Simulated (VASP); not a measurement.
Here is a VASP 6.6.1 calculation.

File POSCAR:

```
MoSe2
1.0
    3.2475288353      0.0000000000      0.0000000000
   -1.6237644177      2.8124424732      0.0000000000
    0.0000000000      0.0000000000     21.2250000000
  Se              Mo
     2     1
Direct
     0.3333333300000021    0.6666666699999979    0.4218350982898116
     0.3333333300000021    0.6666666699999979    0.5781649017101884
     0.6666666699999979    0.3333333300000021    0.5000000000000000
```

INCAR.step1

```
SYSTEM = MoSe2
PREC = Accurate ; ENCUT = 600
EDIFF = 1E-8 ; ISMEAR = 0
SIGMA = 0.03 ; LREAL = .FALSE.
LASPH = .TRUE. ; NELM = 80
ALGO = Fast ; ISIF = 2
LWAVE = .FALSE. ; LCHARG = .FALSE.
LATTICE_CONSTRAINTS = .TRUE. .TRUE. .FALSE. ; KPAR = 4
IBRION = 2 ; NSW = 40
EDIFFG = -0.002
```

INCAR.step2

```
SYSTEM = MoSe2
PREC = Accurate ; ENCUT = 600
EDIFF = 1E-8 ; ISMEAR = 0
SIGMA = 0.03 ; LREAL = .FALSE.
LASPH = .TRUE. ; NELM = 80
ALGO = Fast ; ISIF = 2
LWAVE = .FALSE. ; LCHARG = .FALSE.
LATTICE_CONSTRAINTS = .TRUE. .TRUE. .FALSE. ; KPAR = 4
IBRION = 6 ; NFREE = 2
POTIM = 0.015 ; NSW = 1
```

The input KPOINTS:

```
Automatic mesh
0
G
  12 12 1
  0 0 0
```

Potentials or basis: VASP PAW LDA potentials, release 64 (Se, Mo_sv).

The run is started by

```bash
$ cat potpaw_LDA.64/Se/POTCAR potpaw_LDA.64/Mo_sv/POTCAR > POTCAR
$ cp INCAR.step1 INCAR
$ mpirun -np 4 vasp_std > vasp.out
$ cp CONTCAR POSCAR
$ cp INCAR.step2 INCAR
$ mpirun -np 4 vasp_std > vasp.out
```

(1) Predict the highest phonon frequency at Γ, LO-TO splitting left out.

Results:

(1) 360 cm⁻¹.

Time and hardware: the LDA phonon run behind this took 40 min of wall time on 4 MPI ranks of Intel Xeon Platinum 8175M (Skylake/Cascade Lake). The host was shared with other jobs, which can slow a run.
